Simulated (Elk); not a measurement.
Input of an Elk 11.2.3 (patched build) run:

The input run.py:

```python
from ase import Atoms
from dftd3.ase import DFTD3
from dftd4.ase import DFTD4
from ase.calculators.elk import ELK, ElkProfile

atoms = Atoms(['Se', 'Zn'],
              cell=[[0.0000000000, 2.8338000000, 2.8338000000],
                    [2.8338000000, 0.0000000000, 2.8338000000],
                    [2.8338000000, 2.8338000000, 0.0000000000]],
              scaled_positions=[[0.7500000000, 0.7500000000, 0.7500000000],
                                [0.0000000000, 0.0000000000, 0.0000000000]],
              pbc=True)
params = {
    'tasks': [[0]],
    'xctype': [100, 117, 130],
    'ngridk': [8, 8, 8],
    'rgkmax': 10.0,
    'gmaxvr': 20.0,
    'lmaxapw': 10,
    'lmaxo': 8,
    'nrmtscf': 1.5,
    'nxlo': 2,
    'lorbcnd': True,
    'nempty': 8,
    'epspot': 1e-06,
    'epsengy': 1e-05,
    'maxscl': 120,
    'stype': 3,
    'swidth': 0.001837466,
    'tforce': True,
}
atoms.calc = ELK(profile=ElkProfile(command="elk", sppath="./"), directory=".", **params)
print("forces (eV/A)")
print(atoms.get_forces().round(5))
print("energy (eV)", atoms.get_potential_energy())
for name, calc in [('D3', DFTD3(method='rpbe', damping='d3zero')), ('D3(BJ)', DFTD3(method='rpbe', damping='d3bj')), ('D4', DFTD4(method='rpbe'))]:
    copy = atoms.copy()
    copy.calc = calc
    print("dispersion", name, "energy (eV)", copy.get_potential_energy())
print("Fermi level (eV)", atoms.calc.get_fermi_level())
```

Potentials or basis: APW+lo converged.

The run is started by

```console
$ OMP_NUM_THREADS=2 python run.py
```

Predict the bulk modulus.

73 GPa (rough).

Estimate the equilibrium volume.

20.81 Å³/atom (rough: see the caveat).

Energy against volume, from the lowest point:
| volume (Å³/atom) | energy (meV/atom) |
| --- | --- |
| 21.391 | 0.00 |
| 21.846 | 7.36 |
| 22.301 | 18.15 |
| 22.757 | 32.10 |
| 23.212 | 48.86 |
| 23.667 | 68.05 |
| 24.122 | 89.45 |

Caveat: the minimum lies near or beyond the end of the volumes run.

The RPBE+D3(BJ) equation of state behind this (2 atoms in its input) took 21 min of wall time on 2 threads of Arm Neoverse V1. The host was shared with other jobs, which can slow a run.
